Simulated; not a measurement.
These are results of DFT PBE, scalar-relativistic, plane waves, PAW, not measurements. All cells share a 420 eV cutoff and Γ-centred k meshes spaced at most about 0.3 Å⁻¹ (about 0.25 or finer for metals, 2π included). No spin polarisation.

All energies are static (0 K, no zero-point motion).

Two relaxed structures of LuSb:

A.

```xyz
4
Lattice="-2.1797 2.1797 5.4280 2.1797 -2.1797 5.4280 2.1797 2.1797 -5.4280" Properties=species:S:1:pos:R:3 pbc="T T T"
Lu    0.0000    0.0000    0.0000
Lu    0.0000    2.1797    2.7140
Sb    0.0000    0.0000    5.4280
Sb    2.1797    0.0000    2.7140
```

B.

```xyz
2
Lattice="3.9289 0.0000 0.0000 0.0000 3.9289 0.0000 0.0000 0.0000 3.3306" Properties=species:S:1:pos:R:3 pbc="T T T"
Lu    0.0000    0.0000    0.0000
Sb    1.9644    1.9644    1.6653
```

Problem. Which would you expect to be lower, and how large is the difference?

Solution. A is lower, by 39 meV/atom. A has space group I4_1/amd (No. 141), 25.8 Å³/atom and no gap on its mesh; B has the tetragonally distorted caesium chloride type, space group P4/mmm (No. 123), 25.7 Å³/atom and no gap. Counting Sb atoms around Lu (those within 1.25 times the shortest such distance or 1.15 times the sum of covalent radii; a plus sign parts nearer from farther groups), A has Lu 4+4 and B has Lu 8. Both come from invented guesses. The lowest form computed isn't among them: it has the rock salt type, space group Fm-3m (No. 225), 28.3 Å³/atom, is reached from a Materials Project cell and lies 282 meV/atom below the best shown.

These runs have no spin–orbit coupling, which can matter for Sb. Cells relaxed within their symmetry can be saddle points. Some structure types and database cells were kept out of the candidates from the start, so a known form may be missing.
